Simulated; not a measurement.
# Si: energy above lowest point and pressure as volume scale varies

Results calculated with an electronic-structure code, not measured. Free energy against uniform scaling of the volume at fixed shape and fractions; periodic cell, basis, potentials, k mesh and filling as listed.

The cell before it is scaled or strained (space group P6_3/mmc, No. 194):
```
CELL_PARAMETERS angstrom
2.44400 0.00000 0.00000
-1.22200 2.11660 0.00000
0.00000 0.00000 4.15200
ATOMIC_POSITIONS crystal
Si 0.33333 0.66667 0.25000
Si 0.66667 0.33333 0.75000
```

Settings of every row: functional PBE; dispersion none; potentials PAW; wave cutoff 500 eV; density cutoff 2000 eV; k mesh 13x13x7; k shift 0x0x0; occupations gaussian; smearing width 0.1 eV; spin none; SCF threshold exponent -10.

Limits: all rows lie far from zero pressure; coarse k mesh, up to 40 meV an atom off; minimum outside the range.

| row | volume scale | V (Å³/atom) | energy above lowest point (meV/atom) | pressure (GPa) |
| --- | --- | --- | --- | --- |
| 1 | 0.88 | 9.45 | 849.8 | 95.82 |
| 2 | 0.92 | 9.88 | ? | ? |
| 3 | 0.96 | 10.31 | 431.9 | 62.17 |
| 4 | 1 | 10.739 | 282.7 | 49.59 |
| 5 | 1.04 | 11.169 | 164.2 | 39.12 |
| 6 | 1.08 | 11.598 | 71.4 | 30.37 |
| 7 | 1.12 | 12.028 | 0 | 23.08 |

Question: what energy above lowest point and pressure should row 2 give?

Worked fit of energy above lowest point. Take u = (V_r/V)^(2/3) − 1 with V_r = 10.954 Å³ an atom, which is twice the finite (Eulerian) strain; such expansions in the strain, on which the Birch-Murnaghan equation of state is built, carry the rest volume and the bulk modulus. The shown rows have u = 0.10347, 0.04122, 0.0133, -0.01287, -0.03737, -0.06045. Least squares give energy above lowest point = 219.95 + 4525.56 × u + 14829.6 × u² + 2554 × u³ meV/atom; a parabola predicts inner rows, each left out in turn, worse (root mean square 0.41 against 0.1 meV/atom). The rows lie off it by 0.0, 0.0, -0.1, 0.0, 0.0, 0.0. The withheld row has u = 0.07122, so the fit gives 219.95 + 4525.56 × (0.07122) + 14829.6 × (0.07122)² + 2554 × (0.07122)³ = 618.4 meV/atom.

The calculation gave 618.4 meV/atom. The fit meets it to the printed digit.

Worked fit of pressure. Take u = (V_r/V)^(2/3) − 1 with V_r = 10.954 Å³ an atom, which is twice the finite (Eulerian) strain; such expansions in the strain, on which the Birch-Murnaghan equation of state is built, carry the rest volume and the bulk modulus. The shown rows have u = 0.10347, 0.04122, 0.0133, -0.01287, -0.03737, -0.06045. Least squares give pressure = 44.11 + 400.076 × u + 899.52 × u² + 617.3 × u³ GPa; a parabola predicts inner rows, each left out in turn, worse (root mean square 0.1 against 0.017 GPa). The rows lie off it by 0.00, 0.00, 0.00, 0.01, -0.01, 0.00. The withheld row has u = 0.07122, so the fit gives 44.11 + 400.076 × (0.07122) + 899.52 × (0.07122)² + 617.3 × (0.07122)³ = 77.39 GPa.

The calculation gave 77.4 GPa. The fit lies 0.01 GPa (0.014 % of the column's range) below it, one unit of the last digit.

Cost: 7 timed runs behind this (inputs of 2 atoms) took 0.73 to 0.92 s of wall time each (median 0.78 s), on one thread of Arm Neoverse V2. The hosts were shared, and the program was a development build.
